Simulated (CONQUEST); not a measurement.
This CONQUEST 1.3 run on ZrN needs a look.

Contents of Conquest_input:

```
IO.Title ZrN
IO.Coordinates coords.dat
IO.FractionalAtomicCoords F
IO.Iprint 2
IO.Iprint_init 1
General.NumberOfSpecies 2
General.PseudopotentialType hamann
General.FunctionalType -105130
General.DifferentFunctional T
AtomMove.TypeOfRun static
AtomMove.FullStress T
Grid.GridCutoff 2
DM.SolutionMethod diagon
Diag.MPMesh T
Diag.GammaCentred T
Diag.MPMeshX 4
Diag.MPMeshY 4
Diag.MPMeshZ 3
Diag.kT 0.00099223
minE.SCTolerance 1e-6
SC.MaxIters 60
IO.AtomChargeOutput T
%block ChemicalSpeciesLabel
1 91.220 Zr
2 14.010 N
%endblock
```

Contents of coords.dat:

```
    6.1466955228     0.0000000000     0.0000000000
    0.0000000000     6.1466955228     0.0000000000
    0.0000000000     0.0000000000     8.6927401733
4
  2.7958674854   2.9769491355   0.0294596964 1 T T T
  5.8692152468   6.0502968969   4.3758297831 1 T T T
  2.9109366989   3.4018056567   4.2228505951 2 T T T
  5.9842844603   0.3284578953   8.5692206818 2 T T T
```

Potentials or basis: PseudoDojo NC PBE, DZP, grid cutoff 2 Ha.

Launch:

```sh
$ Conquest
```

Output:

```text
Simulation cell dimensions:     6.1467 a0 x     6.1467 a0 x     8.6927 a0

      Atomic coordinates (a0)
         Atom         X         Y         Z  Species
            1    2.7959    2.9769    0.0295        1
            2    5.8692    6.0503    4.3758        1
            3    2.9109    3.4018    4.2229        2
            4    5.9843    0.3285    8.5692        2

         Monkhorst-Pack mesh:   4 x   4 x   3 gamma-centred
        This calculation includes non-local pseudopotentials,
         with a maximum core radius of      8.21534024

    Job title: ZrN
    Job to be run: static calculation

    Ground state search:
      Support functions represented with PAO basis
      1:1 PAO to SF mapping
      Non-spin-polarised electrons
      Solving for the K matrix using diagonalisation
      Using Fermi-Dirac smearing

    Integration grid size:      4 x    4 x    8
[... 107 lines left out ...]
      | Number of electrons      =        51.904821
[... 1 line left out ...]
      |  screened ion-ion energy =       -87.486176799791210 Ha
      |  Ha correction           =       -47.659110831809059 Ha
      |  XC correction           =       -10.225902744741752 Ha
      | GS Energy as E-(1/2)TS   =      -192.701269929049346 Ha
      | Free Energy as E-TS      =      -192.701452668909297 Ha
      |* Harris-Foulkes energy   =      -192.701087189189423 Ha
      |* DFT total energy        =      -192.701087188748829 Ha
      |  estimated accuracy      =        -0.000000000440593 Ha

    force: Forces on atoms (Ha/a0)
    force:  Atom   X              Y              Z
    force:     1  41.6890510121  14.5219586665  -0.0989048943
    force:     2  41.6890503574  14.5219583937  -0.0989047633
    force:     3  -2.6646416703   3.2183023750  -2.4225227294
    force:     4  -2.6646427205   3.2183038668  -2.4225265582

    force: Maximum force :       41.68905101(Ha/a0) on atom         1 in x direction
    force: Force Residual:       31.40223262 Ha/a0
    force: Total stress:      -4293.77403191   584.81824051   -19.19583038 GPa
                           584.81824051 -8982.54037882   313.70701418
                           -19.19583038   313.70701418 -2125.16320312
    force: Average pressure:   5133.82587128 GPa

    force: Finished force
    get_E_and_F: Change in energy during last step of electronic optimisation: -0.83070E-06

    BIBLIOGRAPHY: Please consider citing the following references in the conquest.bib file

    CONQUEST:         Bowler2002pt, Miyazaki2004, Nakata2020
    Basis:            Bowler2019
    DM:               Bowler:2006xr
    Pseudopotentials: Hamann2013, Bowler2019
    XC references from LibXC:
      A. D. Becke.,  J. Chem. Phys. 84, 4524 (1986)
      J. P. Perdew, K. Burke, and M. Ernzerhof.,  Phys. Rev. Lett. 77, 3865 (1996)

    Warnings written to file Conquest_warnings; please check
```

Problem. How did it end, and where is the flaw?

Solution. The calculation finished and met its thresholds. The input holds a flaw that was put in on purpose: grid cutoff far too low (Grid.GridCutoff = 2). The program doesn't stop on it, so the numbers can't be trusted though the run ends normally.

Cost: the B86bPBE single point behind this took 66 s (wall time) on one thread of Intel Xeon 6975P-C (Granite Rapids). The host was shared, so the time is rough.
